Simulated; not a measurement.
A first try at the levels without and with spin-orbit coupling of RbBr, space group Fm-3m, using the program through its Python package.

`soc_rbbr.py`:
```python
import dft as az


def main() -> None:
    lattice = az.Lattice.of(
        [0.0, 3.427, 3.427],
        [3.427, 0.0, 3.427],
        [3.427, 3.427, 0.0],
    )
    sites = [
        ("Rb", [0.0, 0.0, 0.0]),
        ("Br", [0.5, 0.5, 0.5]),
    ]
    system = az.Crystal(lattice=lattice)
    for symbol, position in sites:
        system = system.atom(symbol, position)

    calculation = (
        system.calculation()
        .functional("pbesol")
        .basis(550)
        .kpoints(1, 1, 1)
        .occupations("fixed")
        .scf(max_iterations=80)
        .band_table()
    )
    for label, variant in (("scalar-relativistic", calculation), ("spin-orbit", calculation.spin(soc=True))):
        summary = variant.run(threads=1).report
        zero = summary["band_edges_ev"][0] if summary.get("band_edges_ev") else summary["fermi_energy_ev"]
        near = [round(e - zero, 3) for e in summary["eigenvalues_ev"][0] if abs(e - zero) < 2]
        print(label)
        print("  band edges (eV):", [round(e, 3) for e in summary.get("band_edges_ev") or []] or "none reported")
        print("  levels at k =", summary["kpoints_frac"][0], "within 2 eV of the zero:", near)


if __name__ == "__main__":
    main()
```

`python soc_rbbr.py` gives:
```text
scalar-relativistic
  band edges (eV): [2.125, 5.783]
  levels at k = [0.0, 0.0, 0.0] within 2 eV of the zero: [-0.0, -0.0, 0.0]
spin-orbit
  band edges (eV): [2.279, 5.784]
  levels at k = [0.0, 0.0, 0.0] within 2 eV of the zero: [-0.475, -0.475, -0.0, -0.0, 0.0, 0.0]
```

The script ran to its end, but the result can't be trusted. Why?

The fault: a single k-point is too coarse for this small cell. Mended:

```diff
--- before
+++ after
@@ -21,3 +21,3 @@
         .basis(550)
-        .kpoints(1, 1, 1)
+        .kpoints(6)
         .occupations("fixed")
```

With that change:

```console
$ python soc_rbbr.py
scalar-relativistic
  band edges (eV): [1.123, 5.337]
  levels at k = [0.0, 0.0, 0.0] within 2 eV of the zero: [-0.0, -0.0, 0.0]
spin-orbit
  band edges (eV): [1.285, 5.336]
  levels at k = [0.0, 0.0, 0.0] within 2 eV of the zero: [-0.502, -0.502, -0.0, -0.0, 0.0, 0.0]
```

Of the deposited cell: the entry's cell lengths or inner coordinates differ somewhat from later room-temperature determinations. The structure is a deposited one; some such entries were measured under pressure or heat, so a shift against it needn't be the functional's error alone. Gaps and levels are Kohn-Sham values on a finite set of k-points. With spin-orbit coupling each level holds one electron and, with inversion or at time-reversal points, comes in pairs; a window in energy can cut a split set. Hardware and time: 6.8 s on 1 thread of Arm Neoverse V1, with other jobs on the host, peak memory 0.53 GiB.
